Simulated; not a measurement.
# HgF (I4/mmm): zero-pressure volume and bulk modulus with LDA

One table from this session's results is given with a row withheld; the runs are named, their logs left out.

Method: DFT LDA, scalar-relativistic, plane waves, PAW.

1 further run of the same task is left out (set aside as unsound or not needed). Runs told in other sessions of the task aren't counted.

**The system as given**

It takes space group I4/mmm (No. 139, tetragonal). The conventional cell has a = 3.647 Å, b = 3.647 Å, c = 10.979 Å, α = 90.00°, β = 90.00°, γ = 90.00°. Hg (site symmetry 4mm) is surrounded by 1 F at 2.17 Å. Around F (site symmetry 4mm) lie 1 Hg at 2.17 Å.

As a file:

```
CELL_PARAMETERS angstrom
-1.82344 1.82344 5.48927
1.82344 -1.82344 5.48927
1.82344 1.82344 -5.48927
ATOMIC_POSITIONS crystal
Hg 0.11565 0.11565 0.00000
Hg 0.88435 0.88435 0.00000
F 0.31328 0.31328 0.00000
F 0.68672 0.68672 0.00000
```

An earlier run on this cell at PBE gave 3.75 GPa at 18.252 Å³/atom (10×10×10 mesh), mesh gap 1.44 eV. The cell is compressed at this level.

The first run:

input.yaml

```yaml
crystal:
  lattice:
    - [-1.8234421233, 1.8234421233, 5.4892700436]
    - [1.8234421233, -1.8234421233, 5.4892700436]
    - [1.8234421233, 1.8234421233, -5.4892700436]
  atoms:
    - { symbol: Hg, position: [0.1156499513, 0.1156499513, 0.0] }
    - { symbol: Hg, position: [0.8843500487, 0.8843500487, 0.0] }
    - { symbol: F, position: [0.3132751733, 0.3132751733, 0.0] }
    - { symbol: F, position: [0.6867248267, 0.6867248267, 0.0] }
basis:
  ecutwfc: 420
  ecutrho_ratio: 4
kpoints:
  mp_grid: { grid: [10, 10, 10] }
hamiltonian:
  xc: lda
scf:
  occupations: { method: gaussian, width: 0.05 }
output:
  forces: true
  stress: true
  eigenvalues: true
relax:
  f_tol: 0.02
  max_steps: 40
  cell: { stress_tol: 0.2, fix: [volume] }
```

On the command line:

```sh
$ dft run input.yaml --threads 4 --pin off --max-ram 8192MiB --backend cpu --events-out ev --progress --plain --runs-dir out
```

Steps of the session up to this table: At the given cell; Stepping to 17.925 Å³/atom; Stepping to 17.016 Å³/atom; Stepping to 17.040 Å³/atom; Volume × 0.98 of the new zero; Volume × 1.02 of the new zero; Volume × 0.96 of the new zero; Volume × 1.04 of the new zero.

One of the session's tables, all rows but one given; the rest of the session is left out.

It belongs to the step «Energy and pressure against volume». 

```
volume (Å³/atom)  energy (meV/atom)  pressure (GPa)
          16.358               4.07            2.13
          16.699                  ?               ?
          17.040               0.00           -0.10
          17.381               1.11           -1.00
          17.721               3.95           -1.74
```

Q: Estimate the row for volume (Å³/atom) = 16.699 from the others.

Worked estimate for «energy (meV/atom)». A straight line through the neighbours (16.358, 4.07) and (17.040, 0.00) gives 4.07 + (0.00 − 4.07) × (16.699 − 16.358) / (17.040 − 16.358) = 2.03; a parabola fitted to 3 rows on both sides gives 0.99.

**Answer.** energy (meV/atom): 0.87; pressure (GPa): 0.95. In «energy (meV/atom)» the line misses by +1.16 and the parabola by +0.12.

Wall-clock times with 4 atoms in the input, where recorded: LDA fixed-volume relaxation (8 runs), 9.5 to 15 s each; PBE fixed-volume relaxation, 16 s. They ran on 4 threads of Arm Neoverse V2. The times give a sense of scale, and aren't a controlled comparison. The hosts were shared with other jobs. The program was a development build.
